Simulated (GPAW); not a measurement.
Runs of GPAW 26.7.0 on CdTe. The structure is cubic, space group F-43m (No. 216). The conventional cell has a = 6.410 Å, b = 6.410 Å, c = 6.410 Å, α = 90.00°, β = 90.00°, γ = 90.00°. Te (site symmetry -43m) is surrounded by 4 Cd at 2.78 Å. Cd (site symmetry -43m) is surrounded by 4 Te at 2.78 Å. 

```csv
task,level,potentials or basis,cell,k mesh,cutoff (eV),smearing,maxiter,optimizer,fmax,max steps,convergence,gap on the mesh (eV),pressure (GPa),relaxed volume (Å³/atom)
relaxation of cell and atoms,RPBE+D3(BJ),"the program's PAW data sets (release 1.2.1) made for this functional, pw",relaxed,7 × 7 × 7,600,fermi-dirac 0.05 eV,150,BFGS,0.01 eV/Å,100,density=1e-05 forces=0.0001,1.24,0.0,30.69
relaxation of cell and atoms,BLYP+D4,"PAW data sets generated in the run's folder for this functional, pw",relaxed,7 × 7 × 7,600,fermi-dirac 0.05 eV,150,LBFGS,0.05 eV/Å,60,density=1e-05 forces=0.0001,0.62,0.1,34.71
single point,LDA,"the program's PAW data sets (release 1.2.1) made for this functional, pw",as given,6 × 6 × 6,500,fermi-dirac 0.05 eV,80,-,-,-,-,0.61,-0.7,-
relaxation of cell and atoms,revPBE+D4,"the program's PAW data sets (release 1.2.1) made for this functional, pw",relaxed,7 × 7 × 7,600,fermi-dirac 0.05 eV,150,BFGS,0.02 eV/Å,40,density=1e-05 forces=0.0001,(a),0.1,34.16
relaxation of cell and atoms,revPBE+D3(BJ),"the program's PAW data sets (release 1.2.1) made for this functional, pw",relaxed,7 × 7 × 7,600,fermi-dirac 0.05 eV,150,FIRE,0.02 eV/Å,100,density=1e-05 forces=0.0001,0.89,-0.1,33.90
relaxation of cell and atoms,PBEsol+D3(BJ),"PAW data sets generated in the run's folder for this functional, pw",relaxed,7 × 7 × 7,600,fermi-dirac 0.05 eV,150,FIRE,0.02 eV/Å,40,density=1e-05 forces=0.0001,0.79,0.1,32.58
single point,LDA,"the program's PAW data sets (release 1.2.1) made for this functional, pw",the cell as VASP's run set it,7 × 7 × 7,600,gaussian 0.05 eV,150,-,-,-,-,0.61,(b),-
relaxation of cell and atoms,BLYP+D3(BJ),"PAW data sets generated in the run's folder for this functional, pw",relaxed,7 × 7 × 7,600,fermi-dirac 0.05 eV,150,FIRE,0.02 eV/Å,60,density=1e-05 forces=0.0001,0.66,-0.1,34.28
```

Alike in all rows: no spin polarisation.

**Question.** Estimate the missing entries.

**Answer.** (a) 0.87; (b) -0.5.

Caveats: spin-orbit coupling is left out, which moves the levels of the heavy elements; the real-space grid changes only in steps as the cell moves (some runs); the cutoff is short for stress and forces, so pressures can be off by a GPa or more (some runs).

A k mesh can miss the band edges, and the runs leave out spin-orbit coupling on Cd, Te.

Runs at the PBE level aren't shown here.

Wall time of the runs with 2 atoms in the input: LDA single point (2 runs), 10 to 16 s each; RPBE+D3(BJ) cell relaxation, 50 s; PBEsol+D3(BJ) cell relaxation, 62 s; BLYP+D4 cell relaxation, 73 s; revPBE+D4 cell relaxation, 74 s; revPBE+D3(BJ) cell relaxation, 86 s; BLYP+D3(BJ) cell relaxation, 1.8 min. They ran on one thread of Arm Neoverse V1 or Arm Neoverse V2. This isn't a like-for-like benchmark. The hosts were shared, so the times are rough.
